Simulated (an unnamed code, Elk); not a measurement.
## Density of states of ThH$_{2}$

```
Th H
1.0
    -2.05000    2.05000    2.51500
     2.05000   -2.05000    2.51500
     2.05000    2.05000   -2.51500
Th H
1 2
Direct
  0.00000 0.00000 0.00000
  0.75000 0.25000 0.50000
  0.25000 0.75000 0.50000
```

The conventional cell has a = 4.100 Å, b = 4.100 Å, c = 5.030 Å, α = 90.00°, β = 90.00°, γ = 90.00°. Th (atom 1) has 8 H at 2.40 Å as nearest neighbours. Around H (atom 2) lie 4 Th at 2.40 Å and 2 H at 2.51 to 2.52 Å.

The cell comes from COD entry 2310939, which wasn't checked; take it as a given geometry.

Spin–orbit coupling is left out, though it moves levels of the heavy atoms by tenths of an eV or more.

Theory: Elk 11.2.3 with local patches, DFT, PBE, all-electron APW+lo, Dirac cores, scalar-relativistic bands.

Numerical set-up: a Γ-centred 8×8×8 k mesh, Fermi–Dirac smearing of 0.0136 eV, R·Kmax = 8 on the mean sphere radius, lmax = 10, no spin polarisation; local orbitals for empty d or f shells were added to the species files; the unnamed code's LAPW agrees with Elk's plain run of this crystal in finding no gap (where the two part, Elk's levels and gaps are left out).

States per eV and cell, averaged over 0.4 eV, from -7.8 to 5.9 eV, with energies (bin centres) from the Fermi level; empty bins are left out. The partial columns, the largest 5 alone, are parts inside the muffin-tin spheres by angular momentum, or the part between the spheres (interstitial), summed over atoms of an element.

```csv
E (eV),total,Th f,interstitial,Th d,H s,Th p
-7.7,0.04,0.00,0.02,0.00,0.01,0.00
-7.4,0.10,0.00,0.06,0.00,0.03,0.00
-7.0,0.19,0.00,0.10,0.00,0.05,0.01
-6.6,0.52,0.00,0.26,0.04,0.16,0.02
-6.2,1.15,0.01,0.54,0.12,0.37,0.04
-5.8,1.47,0.02,0.66,0.18,0.49,0.06
-5.4,1.31,0.02,0.57,0.19,0.45,0.06
-5.0,0.81,0.03,0.34,0.11,0.29,0.04
-4.7,1.65,0.10,0.66,0.16,0.60,0.10
-4.3,2.07,0.12,0.81,0.18,0.77,0.17
-3.9,0.87,0.06,0.34,0.06,0.33,0.08
-3.5,0.16,0.01,0.06,0.01,0.06,0.02
-3.1,0.02,0.00,0.01,0.00,0.01,0.00
-2.7,0.04,0.00,0.02,0.01,0.00,0.00
-2.3,0.22,0.01,0.14,0.06,0.01,0.00
-2.0,0.51,0.02,0.32,0.14,0.01,0.01
-1.6,0.81,0.04,0.50,0.22,0.01,0.02
-1.2,1.00,0.07,0.60,0.27,0.01,0.03
-0.8,1.14,0.11,0.65,0.32,0.01,0.03
-0.4,0.98,0.11,0.51,0.31,0.01,0.02
0.0,0.79,0.16,0.35,0.25,0.00,0.01
0.4,2.19,0.78,0.82,0.49,0.01,0.02
0.7,4.15,2.16,1.22,0.62,0.02,0.04
1.1,6.69,4.55,1.40,0.57,0.02,0.06
1.5,5.76,4.43,0.89,0.35,0.01,0.03
1.9,9.15,7.98,0.79,0.31,0.01,0.02
2.3,7.23,6.40,0.51,0.26,0.01,0.01
2.7,2.91,2.24,0.29,0.35,0.01,0.01
3.1,2.01,1.12,0.33,0.52,0.00,0.01
3.4,1.82,0.72,0.39,0.66,0.01,0.01
3.8,1.75,0.43,0.44,0.83,0.01,0.01
4.2,2.08,0.32,0.55,1.13,0.01,0.02
4.6,1.65,0.22,0.44,0.89,0.02,0.02
5.0,1.10,0.17,0.28,0.56,0.03,0.01
5.4,1.33,0.19,0.35,0.64,0.05,0.02
5.8,1.75,0.26,0.50,0.73,0.08,0.03
```

Wall times with 3 atoms in the input: unnamed code, 17 s on one thread (processor not recorded). The times give a sense of scale. Some hosts were shared, so the times are rough. The unnamed code was a development build.
